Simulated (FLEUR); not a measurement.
# TiRh3 (Pm-3m) in FLEUR: notebook, part 2 of 2

FLEUR MaX-R8.1 (later development tree). The steps go on from the part before.

## 5. Equation of state, r2SCAN, 13.96 Å³/atom

Changes to inp.xml since step 4:

```diff
@@ -27,3 +27,3 @@
       <xi:include xmlns:xi="http://www.w3.org/2001/XInclude" href="sym.xml"> </xi:include>
-      <bulkLattice scale="0.9864848297">
+      <bulkLattice scale="1.0000000000">
          <bravaisMatrix>
```

On the command line:

```
$ inpgen -f crystal.txt -profile fastHighL
$ # inp.xml edited to the form shown
$ fleur_MPI
```

Run time: 80 s. Hardware: 1 thread of Arm Neoverse V1, shared host; peak memory 0.1 GiB.

Results (log left out):

| Quantity | Value |
| --- | --- |
| Free energy | -413893.0497 eV |
| Band gap on the k mesh | none (metal or under the smearing width) |
| Valence electrons inside the program's atomic spheres | Rh 15.24; Ti 10.11 (radii Rh 2.29, Ti 2.29 bohr) |

Caveat: the meta-GGA is that of a development version, with a GGA for the radial functions and cores and without core tails.

## 6. Equation of state, r2SCAN, 14.52 Å³/atom (volume scaled by 1.04)

Changes to inp.xml since step 5:

```diff
@@ -27,3 +27,3 @@
       <xi:include xmlns:xi="http://www.w3.org/2001/XInclude" href="sym.xml"> </xi:include>
-      <bulkLattice scale="1.0000000000">
+      <bulkLattice scale="1.0131594038">
          <bravaisMatrix>
```

Potentials or basis: all-electron, FLAPW.

On the command line:

```
$ inpgen -f crystal.txt -profile fastHighL
$ # inp.xml edited to the form shown
$ fleur_MPI
```

Wall time 83 s (1 thread of Arm Neoverse V1, shared host); peak memory 0.1 GiB.

The run converged. Its results:

```yaml
Free_energy: -413892.9839 eV
Band_gap_on_the_k_mesh: none (metal or under the smearing width)
Valence_electrons_inside_the_program's_atomic_spheres: Rh 15.18; Ti 10.05 (radii Rh 2.29, Ti 2.29 bohr)
```

Caveat: the meta-GGA is that of a development version, with a GGA for the radial functions and cores and without core tails.

## 7. Equation of state, r2SCAN, 14.80 Å³/atom (volume scaled by 1.06)

Changes to inp.xml since step 6:

```diff
@@ -27,3 +27,3 @@
       <xi:include xmlns:xi="http://www.w3.org/2001/XInclude" href="sym.xml"> </xi:include>
-      <bulkLattice scale="1.0131594038">
+      <bulkLattice scale="1.0196128224">
          <bravaisMatrix>
```

On the command line:

```
$ inpgen -f crystal.txt -profile fastHighL
$ # inp.xml edited to the form shown
$ fleur_MPI
```

It took 87 s on 1 thread of Arm Neoverse V1, shared host; peak memory 0.11 GiB.

The run converged. Its results:

```yaml
Free_energy: -413892.9076 eV
Band_gap_on_the_k_mesh: none (metal or under the smearing width)
Valence_electrons_inside_the_program's_atomic_spheres: Rh 15.16; Ti 10.03 (radii Rh 2.29, Ti 2.29 bohr)
```

Caveat: the meta-GGA is that of a development version, with a GGA for the radial functions and cores and without core tails.

## 8. Equation of state, r2SCAN

Potentials or basis: all-electron, FLAPW.

This step only gathers the single runs of the series.

Results:

```yaml
Equilibrium_volume: 13.95 Å³/atom
Bulk_modulus: 251 GPa
```

Energy against volume, from the lowest point:
```
volume (Å³/atom)  energy (meV/atom)
          13.120              43.91
          13.399              18.67
          13.958               0.00
          14.516              16.45
          14.795              35.54
```

Caveat: the meta-GGA is that of a development version, with a GGA for the radial functions and cores and without core tails.
